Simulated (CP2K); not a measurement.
# PBE/DZVP on K2Te: a test of settings, part 2 of 2

Which settings matter? One reference run, then one change at a time; some changes are unwise on purpose.

CP2K 2026.2. Earlier steps stand in the parts before.

**6. Change: KPOINTS = 7x7x7**

Contents of run.inp:

```
&GLOBAL
 PROJECT run
 RUN_TYPE ENERGY_FORCE
 PRINT_LEVEL LOW
&END GLOBAL
&FORCE_EVAL
 METHOD QS
 STRESS_TENSOR ANALYTICAL
 &DFT
  BASIS_SET_FILE_NAME BASIS_MOLOPT
  POTENTIAL_FILE_NAME GTH_POTENTIALS
  &QS
   EXTRAPOLATION USE_GUESS
  &END QS
  &MGRID
   CUTOFF 500
   REL_CUTOFF 50
  &END MGRID
  &XC
   &XC_FUNCTIONAL PBE
   &END XC_FUNCTIONAL
  &END XC
  &KPOINTS
   SCHEME MONKHORST-PACK 7 7 7
   SYMMETRY F
   FULL_GRID F
  &END KPOINTS
  &SCF
   ADDED_MOS 9
   EPS_SCF 1e-6
   MAX_SCF 80
   &DIAGONALIZATION
   &END DIAGONALIZATION
   &MIXING
    METHOD BROYDEN_MIXING
    ALPHA 0.3
   &END MIXING
   &SMEAR
    METHOD FERMI_DIRAC
    ELECTRONIC_TEMPERATURE [K] 232
   &END SMEAR
   &PRINT
    &ITERATION_INFO
    &END ITERATION_INFO
   &END PRINT
  &END SCF
  &PRINT
   &BAND_STRUCTURE
    FILE_NAME bands.bs
    ADDED_MOS 6
    &KPOINT_SET
     UNITS B_VECTOR
     SPECIAL_POINT 0.00000000 0.00000000 0.00000000
     NPOINTS 0
    &END KPOINT_SET
    &KPOINT_SET
     UNITS B_VECTOR
     SPECIAL_POINT 0.50000000 0.00000000 0.50000000
     NPOINTS 0
    &END KPOINT_SET
    &KPOINT_SET
     UNITS B_VECTOR
     SPECIAL_POINT 0.62500000 0.25000000 0.62500000
     NPOINTS 0
    &END KPOINT_SET
    &KPOINT_SET
     UNITS B_VECTOR
     SPECIAL_POINT 0.37500000 0.37500000 0.75000000
     NPOINTS 0
    &END KPOINT_SET
    &KPOINT_SET
     UNITS B_VECTOR
     SPECIAL_POINT 0.50000000 0.50000000 0.50000000
     NPOINTS 0
    &END KPOINT_SET
    &KPOINT_SET
     UNITS B_VECTOR
     SPECIAL_POINT 0.50000000 0.25000000 0.75000000
     NPOINTS 0
    &END KPOINT_SET
    &KPOINT_SET
     UNITS B_VECTOR
     SPECIAL_POINT 0.00000000 0.00000000 0.50000000
     NPOINTS 0
    &END KPOINT_SET
   &END BAND_STRUCTURE
  &END PRINT
 &END DFT
 &SUBSYS
  &CELL
   A 5.78536523 0.00000000 0.00000000
   B 2.89268262 5.01027326 0.00000000
   C 2.89268262 1.67009109 4.72373093
  &END CELL
  &COORD
   SCALED
   K 0.25000000 0.25000000 0.25000000
   K 0.75000000 0.75000000 0.75000000
   Te 0.00000000 -0.00000000 0.00000000
  &END COORD
  &KIND K
   BASIS_SET DZVP-MOLOPT-SR-GTH
   POTENTIAL GTH-PBE
  &END KIND
  &KIND Te
   BASIS_SET DZVP-MOLOPT-SR-GTH
   POTENTIAL GTH-PBE
  &END KIND
 &END SUBSYS
 &PRINT
  &STRESS_TENSOR
  &END STRESS_TENSOR
  &FORCES
  &END FORCES
 &END PRINT
&END FORCE_EVAL
```

Launch:

```sh
cp2k.psmp -i run.inp
```

Log, shortened:

```text
[...]
 CP2K| version string:                                       CP2K version 2026.2
[...]
                             - Atoms:                                          3
[...]
                             - Spherical basis functions:                     41
[...]
 Number of electrons:                                                         24
[...]
     1 NoMix/Diag. 0.30E+00    1.2     0.94139183       -64.8337605675 -6.48E+01
[...]
    12 Broy./Diag. 0.30E+00    1.6     0.00000064       -64.7919867953  1.49E-06
  *** SCF run converged in    12 steps ***
[...]
  Overlap energy of the core charge distribution:               0.00000000000000
  Self energy of the core charge distribution:               -131.90997763165475
  Core Hamiltonian energy:                                     30.66535695174326
  Hartree energy:                                              47.00187328292432
  Exchange-correlation energy:                                -10.54923939831792
  Electronic entropic energy:                                  -0.00000000000000
  Fermi energy:                                                 0.09327061004750
  Total energy:                                               -64.79198679530509
  Total energy (extrapolated to T->0):                        -64.79198679530509
[...]
 ENERGY| Total FORCE_EVAL ( QS ) energy [hartree]            -64.791985188692180
 FORCES| Atomic forces [hartree/bohr]
 FORCES|   Atom     x               y               z               |f|
 FORCES|      1  1.22691013E-07  7.48478175E-08  3.90090142E-08   1.48919386E-07
 FORCES|      2 -1.22691274E-07 -6.79943117E-08 -4.42140305E-08   1.47075680E-07
 FORCES|      3  1.09486071E-13 -6.85791574E-09  5.20728798E-09   8.61085689E-09
 FORCES| Sum    -1.51278572E-13 -4.40990521E-12  2.27161914E-12
 FORCES| Total atomic force                                       4.96290265E-12
 STRESS| Analytical stress tensor [bar]
 STRESS|                        x                   y                   z
 STRESS|      x        4.73722645803E+03  -1.86745425954E-01  -1.32048934181E-01
 STRESS|      y       -1.86745425954E-01   4.73739797410E+03  -6.01501935735E-02
 STRESS|      z       -1.32048934181E-01  -6.01501935735E-02   4.73748827314E+03
 STRESS| 1/3 Trace                                             4.73737090176E+03
 STRESS| Determinant                                           1.06319313341E+11
[...]
```

Wall time 21 s (2 threads of Arm Neoverse V1, shared host); peak memory 0.46 GiB.

Against the reference run the gap moves by 0.00 eV and the energy by 0.0 meV/atom.

**7. Change: CUTOFF = 280**

run.inp: that of step 6 with these lines changed.

```diff
@@ -15,3 +15,3 @@
   &MGRID
-   CUTOFF 500
+   CUTOFF 280
    REL_CUTOFF 50
@@ -23,3 +23,3 @@
   &KPOINTS
-   SCHEME MONKHORST-PACK 7 7 7
+   SCHEME MONKHORST-PACK 5 5 5
    SYMMETRY F
```

Launch:

```sh
cp2k.psmp -i run.inp
```

Log, shortened:

```text
[...]
 CP2K| version string:                                       CP2K version 2026.2
[...]
                             - Atoms:                                          3
[...]
                             - Spherical basis functions:                     41
[...]
 Number of electrons:                                                         24
[...]
     1 NoMix/Diag. 0.30E+00    0.6     0.94139464       -64.8337595586 -6.48E+01
[...]
    12 Broy./Diag. 0.30E+00    0.9     0.00000071       -64.7919829285  9.58E-07
  *** SCF run converged in    12 steps ***
[...]
  Overlap energy of the core charge distribution:               0.00000000000000
  Self energy of the core charge distribution:               -131.90997763165475
  Core Hamiltonian energy:                                     30.66539416344009
  Hartree energy:                                              47.00185628203516
  Exchange-correlation energy:                                -10.54925574235967
  Electronic entropic energy:                                  -0.00000000000000
  Fermi energy:                                                 0.09173155953736
  Total energy:                                               -64.79198292853917
  Total energy (extrapolated to T->0):                        -64.79198292853917
[...]
 ENERGY| Total FORCE_EVAL ( QS ) energy [hartree]            -64.791981093213963
 FORCES| Atomic forces [hartree/bohr]
 FORCES|   Atom     x               y               z               |f|
 FORCES|      1 -1.95365420E-09  2.80798777E-09 -1.18762045E-08   1.23590369E-08
 FORCES|      2  1.95340101E-09  4.19156602E-09  6.97717169E-09   8.37053918E-09
 FORCES|      3  1.52446005E-14 -6.99985858E-09  4.89879252E-09   8.54378068E-09
 FORCES| Sum    -2.37944640E-13 -3.04789232E-13 -2.40247253E-13
 FORCES| Total atomic force                                       4.55228371E-13
 STRESS| Analytical stress tensor [bar]
 STRESS|                        x                   y                   z
 STRESS|      x        4.73739891311E+03  -5.54248506190E-02  -3.91913423923E-02
 STRESS|      y       -5.54248506190E-02   4.73741904557E+03  -6.18807558804E-03
 STRESS|      z       -3.91913423923E-02  -6.18807558804E-03   4.73747177848E+03
 STRESS| 1/3 Trace                                             4.73742991238E+03
 STRESS| Determinant                                           1.06323286781E+11
[...]
```

Run time: 12 s. Hardware: 2 threads of Arm Neoverse V1, shared host; peak memory 0.29 GiB.

Against the reference run the gap moves by 0.00 eV and the energy by 0.0 meV/atom.

**8. Change: ELECTRONIC_TEMPERATURE = 20000**

run.inp: that of step 7 with these lines changed.

```diff
@@ -15,3 +15,3 @@
   &MGRID
-   CUTOFF 280
+   CUTOFF 500
    REL_CUTOFF 50
@@ -39,3 +39,3 @@
     METHOD FERMI_DIRAC
-    ELECTRONIC_TEMPERATURE [K] 232
+    ELECTRONIC_TEMPERATURE [K] 20000
    &END SMEAR
```

Launch:

```sh
cp2k.psmp -i run.inp
```

Log, shortened:

```text
[...]
 CP2K| version string:                                       CP2K version 2026.2
[...]
                             - Atoms:                                          3
[...]
                             - Spherical basis functions:                     41
[...]
 Number of electrons:                                                         24
[...]
     1 NoMix/Diag. 0.30E+00    0.8     0.59618998       -64.8337605675 -6.48E+01
[...]
    12 Broy./Diag. 0.30E+00    1.0     0.00000015       -64.9936517885  7.22E-06
  *** SCF run converged in    12 steps ***
[...]
  Overlap energy of the core charge distribution:               0.00000000000000
  Self energy of the core charge distribution:               -131.90997763165475
  Core Hamiltonian energy:                                     30.88022291216090
  Hartree energy:                                              47.00419825167000
  Exchange-correlation energy:                                -10.49946896593694
  Electronic entropic energy:                                  -0.46862632594492
  Fermi energy:                                                 0.07625383961321
  Total energy:                                               -64.99365178851534
  Total energy (extrapolated to T->0):                        -64.75933862554288
[...]
 ENERGY| Total FORCE_EVAL ( QS ) energy [hartree]            -64.993648735346028
 FORCES| Atomic forces [hartree/bohr]
 FORCES|   Atom     x               y               z               |f|
 FORCES|      1  1.23301981E-07  6.57309787E-08  4.74712331E-08   1.47571875E-07
 FORCES|      2 -1.23302209E-07 -6.59042338E-08 -4.92128853E-08   1.48218457E-07
 FORCES|      3 -2.00376315E-16  1.73589482E-10  1.74154689E-09   1.75017682E-09
 FORCES| Sum    -2.28217074E-13  3.34411402E-13 -1.05282916E-13
 FORCES| Total atomic force                                       4.18328233E-13
 STRESS| Analytical stress tensor [bar]
 STRESS|                        x                   y                   z
 STRESS|      x        3.89079680914E+04  -2.32178553224E-01  -1.64175079175E-01
 STRESS|      y       -2.32178553224E-01   3.89082593700E+04  -8.92752919383E-02
 STRESS|      z       -1.64175079175E-01  -8.92752919383E-02   3.89082755128E+04
 STRESS| 1/3 Trace                                             3.89081676581E+04
 STRESS| Determinant                                           5.89009549267E+13
[...]
```

It took 15 s on 2 threads of Arm Neoverse V1, shared host; peak memory 0.45 GiB.

Against the reference run the gap moves by +0.75 eV and the energy by -1829.2 meV/atom. At a high electronic temperature the free energy holds a large −TS term.

**9. Results**

The summary covers parts 1 to 2.

| change | ends | gap (eV) | energy (meV/atom) | pressure (GPa) | time |
| --- | --- | --- | --- | --- | --- |
| none | converged | 2.14 | 0 | 0.5 | 15 s |
| REL_CUTOFF = 30 | converged | -0.01 | -37.7 | +0.7 | 14 s |
| ELECTRONIC_TEMPERATURE = 50 | converged | 0.00 | 0.0 | 0.0 | 15 s |
| CUTOFF = 120 | converged | 0.00 | +0.4 | 0.0 | 11 s |
| KPOINTS = 7x7x7 | converged | 0.00 | 0.0 | 0.0 | 21 s |
| CUTOFF = 280 | converged | 0.00 | 0.0 | 0.0 | 12 s |
| ELECTRONIC_TEMPERATURE = 20000 | converged | +0.75 | -1829.2 | +3.4 | 15 s |

The first row holds values, the others changes from it. Keys are the program's: temperature in eV (tblite) or K (CP2K), cutoffs in Ry, CUTOFP in Å. Among the numerical settings, ELECTRONIC_TEMPERATURE = 20000 moves the energy most (-1829.2 meV/atom). The changed runs test settings; they are no properties of the crystal.
